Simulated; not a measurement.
The system is TaSeS.

```
Ta Se S
1.0
     3.43333    0.00000    0.00000
    -1.71666    2.97335    0.00000
     0.00000    0.00000    6.39995
Ta Se S
1 1 1
Cartesian
  0.0000 0.0000 0.0678
  1.7167 0.9911 4.7610
  0.0000 1.9822 1.5712
```

The cell comes from a database or a generator and needn't be the stable form of this composition.

Base run:

```yaml
Program: an electronic-structure code
Functional: PBEsol
Potentials_or_basis: all-electron LAPW, scalar-relativistic
Cutoff: 289 eV
Density_cutoff: 1158 eV
Basis_error_allowed: 0.001 eV/atom
k_mesh: 9 × 9 × 4
Occupations: fermi-dirac, width 0.05 eV
Spin: no spin polarisation
```

Its results: pressure -4.3 GPa; largest force 0.420 eV/Å.

Question: After a change of settings the same cell gave: pressure -0.8 GPa; largest force 0.180 eV/Å. Which change was it?
A. potentials or basis from all-electron LAPW, scalar-relativistic to all-electron LAPW, non-relativistic; basis error allowed from 0.001 eV/atom to 0.002 eV/atom
B. basis error allowed from 0.001 eV/atom to 0.002 eV/atom; k mesh from 9 × 9 × 4 to 7 × 7 × 3
C. functional from PBEsol to LDA; basis error allowed from 0.001 eV/atom to 0.002 eV/atom
D. potentials or basis from all-electron LAPW, scalar-relativistic to all-electron LAPW, inner shells corrected to Dirac's equation; basis error allowed from 0.001 eV/atom to 0.002 eV/atom

Answer: A.

Caveats: this functional lacks dispersion, which binds the layers, so the pressure and a relaxed spacing across them are unreliable; relativity is left out, which matters for the heavier elements (some runs).

Not every run made on this cell is shown here.

Time and hardware: 7 timed runs behind this (inputs of 3 atoms) needed 22 to 40 s of wall time each (median 29 s), on 2 threads of Arm Neoverse V1 or Arm Neoverse V2. For example: PBEsol single point, 29 s; LDA band structure, 29 s; PBEsol band structure (4 runs), 28 to 40 s each. The times give a sense of scale, and aren't a controlled comparison. The hosts were shared, so the times are rough. The program was a development build.
